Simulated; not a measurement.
ScAs, one cell by several methods

```
Sc As
1.0
    -0.02744    2.72978    2.72978
     2.72978   -0.02744    2.72978
     2.72978    2.72978   -0.02744
Sc As
1 1
Direct
  0.00000 0.00000 0.00000
  0.50000 0.50000 0.50000
```

Atoms are numbered in the order listed.

The cell comes from COD entry 9008711, which wasn't checked; take it as a given geometry. It differs from other determinations. The listed cell was then made from it by scaling, straining or moving an atom.

Levels of theory: DFT, LDA, PAW with the program's default frozen-core files, scalar-relativistic; DFT, LDA, all-electron PAW with datasets made for the crystal, scalar-relativistic; DFT, LDA, all-electron LAPW, scalar-relativistic.

For PAW: a Γ-centred 10×10×10 k mesh, Fermi–Dirac smearing of 0.03 eV, cutoff 420 eV, no spin polarisation; the PAW files were made with PBE, and the program remakes their frozen cores for this functional. The crystal-made all-electron datasets (AE datasets) take a cutoff of 240 eV at this cell. LAPW targets a basis error of 0.5 meV/atom. The runs share mesh, smearing and spin set-up. Plane-wave (PAW) pressures include the program's estimate of the Pulay term.

Stress and pressure are positive in compression.

The change that made this cell: equal xy, yz and zx engineering shear strains of -1 %.

| quantity | PAW | AE datasets | LAPW |
| --- | --- | --- | --- |
| pressure (GPa) | -6.31 | -6.30 | -6.30 |
| stress yz (GPa) | 0.38 | 0.38 | 0.38 |
| stress xz (GPa) | 0.38 | 0.38 | 0.38 |
| stress xy (GPa) | 0.38 | 0.38 | 0.38 |

PAW's pressure differs from the LAPW value by about 0.01 GPa or less.

Run times: 3 timed runs behind this (inputs of 2 atoms) took 5.7 to 27 s of wall time each, on one thread of Arm Neoverse V2. Launch command: `dft run input.yaml --threads 1 --pin off --max-ram 3072MiB --backend cpu --events-out ev --progress --plain --runs-dir out`. The hosts were shared, so the times are rough. The program was a development build.
